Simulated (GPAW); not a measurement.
Zr: relaxation of cell and atoms with PBEsol+D3(BJ)

Zr:

```
Zr
1.0
     3.23200    0.00000    0.00000
    -1.61600    2.79899    0.00000
     0.00000    0.00000    5.14700
Zr
2
Cartesian
  1.6160 0.9330 3.8603
  0.0000 1.8660 1.2868
```

* Program: GPAW 26.7.0
* Task: relaxation of cell and atoms
* Functional: PBEsol
* Dispersion: D3(BJ)
* Potentials or basis: PAW data sets generated in the run's folder for this functional
* Cutoff: 600 eV
* Basis: pw
* k mesh: 8 × 8 × 5
* Occupations: fermi-dirac, width 0.05 eV
* Spin: no spin polarisation
* Maxiter: 150
* Optimizer: BFGS
* Fmax: 0.02 eV/Å
* Max steps: 60
* Convergence: density=1e-05 forces=0.0001

The relaxed volume is 21.46 Å³/atom, the relaxed cell is a = 3.124 Å, b = 3.124 Å, c = 5.079 Å, α = 90.00°, β = 90.00°, γ = 120.00° and the space group after relaxing (to 0.05 Å) is P6_3/mmc (No. 194). The energy gained by relaxing is 44.8 meV/atom, the ionic steps are 7 and the pressure after relaxing is -0.1 GPa. The band gap on the k mesh is none (metal or under the smearing width) and the dispersion energy per atom is -0.625 eV.

Step by step:
```tsv
step	energy change (eV)	largest force (eV/Å)	pressure (GPa)	volume (Å³)
1	0.0000	0.0000	-7.47	46.56
2	-0.0430	0.0000	-5.52	45.49
3	-0.0869	0.0000	0.31	42.81
4	-0.0875	0.0000	0.05	42.91
5	-0.0886	0.0000	-0.29	43.03
6	-0.0894	0.0000	-0.31	43.01
7	-0.0897	0.0000	-0.12	42.92
```

Final structure:
```
Zr
1.0
     3.12375    0.00000    0.00000
    -1.56188    2.70525    0.00000
     0.00000    0.00000    5.07884
Zr
2
Direct
  0.66667 0.33333 0.75000
  0.33333 0.66667 0.25000
```

Levels at points of the mesh, in eV from the Fermi level:
| k point | band 8 | band 9 | band 10 | band 11 | band 12 | band 13 | band 14 | band 15 | band 16 | band 17 |
| --- | --- | --- | --- | --- | --- | --- | --- | --- | --- | --- |
| (0.00, 0.00, 0.00) | -25.99 | -5.81 | -3.26 | 0.84 | 0.89 | 0.89 | 1.34 | 1.62 | 1.62 | 2.43 |
| (0.50, 0.50, 0.00) | -26.15 | -2.87 | -2.63 | -2.43 | 0.05 | 0.63 | 0.75 | 1.49 | 5.52 | 5.76 |

Run time: 73 s on 1 thread of Intel(R) Xeon(R) 6975P-C (Granite Rapids) (shared host), peak memory 0.29 GiB.

Caveat: the real-space grid changes only in steps as the cell moves; pairwise dispersion overbinds metals, which lowers pressure and volume.
